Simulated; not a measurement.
**AlN on a mismatched substrate**

Level of theory: DFT r2SCAN, scalar-relativistic, plane waves, PAW. Run with 500 eV cutoff, 12×12×6 k-mesh, Gaussian smearing of 0.02 eV, no spin polarisation.

The relaxed crystal:

```yaml
crystal:
  lattice:
    - [3.10670, 0.00000, 0.00000]
    - [-1.55335, 2.69048, 0.00000]
    - [0.00000, 0.00000, 4.97857]
  atoms:
    - { symbol: Al, position: [0.66667, 0.33333, 0.49920] }
    - { symbol: Al, position: [0.33333, 0.66667, 0.99920] }
    - { symbol: N, position: [0.66667, 0.33333, 0.88080] }
    - { symbol: N, position: [0.33333, 0.66667, 0.38080] }
```

The a-b plane is strained alike in both directions, as on a substrate, while c and the atoms relax within the symmetry that the strain leaves. Stress is positive in compression; energies are free energies at the smearing used, per atom.

```
strain (%) c (Å)  σ in plane (GPa)  ΔE (meV/atom)
      -4.5  5.0908             26.27          71.42
      -3.0  5.0556             16.51          30.70
      -1.5  5.0180              7.80           7.42
      +0.0  4.9786              0.00           0.00
      +1.5  4.9361             -6.89           6.88
      +3.0  4.8896            -12.93          26.50
      +4.5  4.8355            -18.08          57.24
```

Problem. Get the biaxial modulus twice, from the stresses and from the energies of the innermost pair.

Solution. From stress: M = −Δσ/Δε = (7.80 − (-6.89)) / 0.030 = 490 GPa. Two in-plane directions each store σε/2, so the energy density is Mε²: M = (mean ΔE)/(V ε²) = 7.15 meV / (10.403 Å³ × 0.015²) × 0.16022 GPa Å³/meV = 489 GPa. The two agree.

Problem. How well does Mε², with M from the stresses, predict the outermost points?

Solution. 64.4 meV predicted against 71.4 computed at -4.5 %; 64.4 meV predicted against 57.2 computed at +4.5 %. Compression costs more than stretching, the usual sign of bonds that stiffen as they shorten.

Problem. How does c respond, and up to what thickness can a film with 1 % or 2 % misfit stay coherent on a thick substrate?

Solution. c answers with ε_c = −0.55 ε. In an isotropic solid that ratio is 2ν/(1 − ν), so ν = r/(2 + r) = 0.22. A film of thickness h stores Mε²h per area, 49.0 mJ/m² per nm at 1 %. The Matthews–Blakeslee balance for pure edge misfit dislocations, h = b/(8πf(1 + ν)) × (ln(h/b) + 1), with b taken as the in-plane vector a = 3.11 Å, solved by iteration, gives 3.5 nm at f = 1 % and 1.2 nm at 2 %. This is an isotropic estimate in which the moduli cancel; the real Burgers vector, glide system, anisotropy and slow kinetics can shift it by a factor of a few, mostly upward.

Cost: 14 of the runs behind this (inputs of 4 atoms) took 6.9 to 55 s of wall time each (median 13 s), on one thread of Arm Neoverse V1. Of these: r2SCAN single point, 6.9 s; r2SCAN cell relaxation (6 runs), 36 to 55 s each. Launch command: `dft run input.yaml --threads 1 --pin off --max-ram 2560MiB --backend cpu --events-out ev --progress --plain --runs-dir out`. Each time covers all that its run computed. The hosts were shared, so the times are rough. The program was a development build.
